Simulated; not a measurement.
# Notes on GdCo3B2

```xyz
6
Lattice="5.0274 0.0000 0.0000 -2.5137 4.3538 0.0000 0.0000 0.0000 3.0001" Properties=species:S:1:pos:R:3 pbc="T T T"
Co    2.5137    0.0000    1.5001
Co    1.2568    2.1769    1.5001
Co   -1.2568    2.1769    1.5001
Gd    0.0000    0.0000    0.0000
B    -0.0003    2.9027    0.0000
B     2.5134    1.4511    0.0000
```

Method: PBE, with U = 5.57 eV and J = 0.62 eV on Co d (all-electron-ortho-atomic projectors), collinear spin; PAW, plane waves to 420 eV, 6×6×8 Γ-centred mesh, tetrahedron occupations, atoms fixed.

Magnetic state (reached from a saved solution, and it need not be the lowest): Co1 up, Co2 up, Co3 down, Gd4 down.

**Moments.** Co1 +1.46, Co2 +1.46, Co3 -1.64, Gd4 -7.22 μB of spin moment in Bader basins; net size 6.04 μB a cell.
**Contacts.** Co–B at 2.09 Å: least valence density 0.55 e/Å³ and ELF 0.49 there. Gd–B at 2.90 Å: least valence density 0.18 e/Å³ and ELF 0.11 there. Gd–Co at 2.93 Å: least valence density 0.21 e/Å³ and ELF 0.15 there. These are pseudo-fields; inside the PAW spheres they differ from the all-electron ones.
**Charges.** Bader charges in e: Gd +1.29, Co -0.11 to -0.07, B -0.51. In the mean Gd gives up most and B takes most.
**At the Fermi level.** It is a metal, with about 2 states/eV a cell as the mean within 0.25 eV of the Fermi level, mostly Gd d (33 %), Co d (30 %) and B p (18 %).
**Stress.** The pressure is 21.2 GPa (compression positive), so with the atoms held at these fractions the cell would first expand. The principal stresses 15.6, 23.6, 24.4 GPa differ, so its shape would change too.

Origin: a database entry at a rescaled volume. Caveats: empty levels are not fully converged; atoms or cell far from equilibrium; forces and stress under tetrahedra may miss the slope of the energy.

The run behind this (6 atoms in its input) took 5.4 min on one thread (processor not recorded). The program was a development build.
